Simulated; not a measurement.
**Computed properties of MgIn2O4 (Fd-3m)**

All numbers come from a plane-wave code. (Simulation; no magnetic order is allowed.)

The cell is a 14-atom cell of MgIn2O4 (Fd-3m) from a materials database; cell and atoms were relaxed with r2SCAN. Space group Fd-3m (No. 227), cubic; a = 8.944 Å in the conventional setting, 12.78 Å³ an atom. Mg is surrounded by 4 O at 2.03 Å; In is surrounded by 6 O at 2.18 Å; O is surrounded by 1 Mg at 2.03 Å and 3 In at 2.18 Å.

Relaxed lattice by functional, symmetry kept:
```tsv
functional	k mesh	a (Å)	volume (Å³/atom)
PBE	4×4×4	9.050	13.24
r2SCAN	4×4×4	8.944	12.78
```

On this one geometry the levels give:
```json
{"level": "PBE", "k mesh": "6×6×6", "gap (eV)": "2.04", "kind": "direct", "edges": "Γ", "least direct gap (eV)": "2.04"}
{"level": "PBE+SOC", "k mesh": "6×6×6", "gap (eV)": "2.04", "kind": "direct", "edges": "Γ", "least direct gap (eV)": "2.04"}
{"level": "r2SCAN", "k mesh": "6×6×6", "gap (eV)": "2.60", "kind": "direct", "edges": "Γ", "least direct gap (eV)": "2.60"}
{"level": "HSE06", "k mesh": "4×4×4", "gap (eV)": "3.54", "kind": "direct", "edges": "Γ", "least direct gap (eV)": "3.54"}
{"level": "PBE0", "k mesh": "4×4×4", "gap (eV)": "4.25", "kind": "direct", "edges": "Γ", "least direct gap (eV)": "4.25"}
```
PBE: smearing of 0.02 eV; the others have fixed occupations.
Wave cutoffs: 420 eV, 500 eV (r2SCAN).

The HSE06 gap is direct at Γ: 3.54 eV. Spin-orbit coupling changes the PBE gap by 0.00 eV, to 2.04 eV.

r2SCAN covers 37 % of the step from PBE to HSE06. For gaps to 0.1 eV, spin-orbit coupling (up to 0.01 eV here) can be left out. Among these functionals the gap stays direct.

r2SCAN (ground state on 4×4×4): ε∞: 3.67 in all directions. Born charges, averaged over directions: Mg +2.19, In +2.99, O -2.04 e. The program notes that the ground state's band table doesn't vouch for all the bands that the response reads.

Only the levels marked +SOC include spin-orbit coupling.

The meshes of the hybrids are coarse, so their gaps aren't converged to the digits shown.

Time and hardware: 8 timed runs behind this (inputs of 14 atoms) needed 5.9 to 74 s of wall time each (median 12 s), on one NVIDIA H100 GPU, with 2 threads of AMD EPYC 7R13 (Zen 3). Of these: r2SCAN single point, 5.9 s; PBE band structure, 6.6 s; PBE relaxation, 10 s; r2SCAN relaxation, 13 s; HSE06 single point, 74 s; PBE0 single point, 74 s. Each time covers all that its run computed. The hosts were shared, so the times are rough. The program was a development build.
